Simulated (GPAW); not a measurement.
Input of a GPAW 26.7.0 run:

The input run.py:

```python
from ase.dft.bandgap import bandgap
from ase.io import read, write
from ase.units import GPa
from gpaw import GPAW, PW

atoms = read('HBr.xyz')

calc = GPAW(mode=PW(600),
            xc='LDA',
            kpts={'size': (9, 7, 6), 'gamma': True},
            occupations={'name': 'methfessel-paxton', 'order': 0, 'width': 0.02},
            nbands=11,
            convergence={'density': 1e-05, 'energy': 1e-05},
            maxiter=150,
            txt='gpaw.txt')
atoms.calc = calc
energy = atoms.get_potential_energy()
forces = atoms.get_forces()
stress = atoms.get_stress()
calc.write('gs.gpw')
write('result.traj', atoms)
print(f'Energy: {energy:.6f} eV')
print('Forces (eV/A):')
print(forces.round(4))
print('Stress (GPa):', (stress / GPa).round(3))
print('Fermi level:', round(calc.get_fermi_level(), 4), 'eV')
print(f'Gap: {bandgap(calc)[0]:.4f} eV, direct: {bandgap(calc, direct=True)[0]:.4f} eV')
```

Contents of HBr.xyz:

```xyz
2
Lattice="3.3537760000 0.0000000000 0.0000000000 1.6768880008 4.0388150029 0.0000000000 1.6768879992 -0.0000000001 4.2543999984" Properties=species:S:1:pos:R:3 pbc="T T T"
Br     3.3444625648      4.0278132708      0.0478790176
H      3.3062764705      0.0050767905      0.0147670224
```

Potentials or basis: the program's PAW data sets (release 1.2.1) made for this functional, pw.

Launch:

```bash
$ OMP_NUM_THREADS=1 python run.py
```

Problem. Estimate the largest force.

Solution. 0.541 eV/Å.

Problem. What does it give for the pressure?

Solution. -0.7 GPa.

Problem. Estimate the band gap on the k mesh.

Solution. 1.63 eV, indirect (least direct gap 2.00 eV).

Stress tensor (GPa, compression positive):
```
-0.90 -0.02  0.05
-0.02 -0.69  0.00
 0.05  0.00 -0.62
```

Caveat: an odd mesh through Γ misses points on the zone boundary, where band edges often lie.

Time and hardware: the LDA single point behind this (2 atoms in its input) needed 48 s of wall time on one thread of Arm Neoverse V1. The host was shared, so the time is rough.
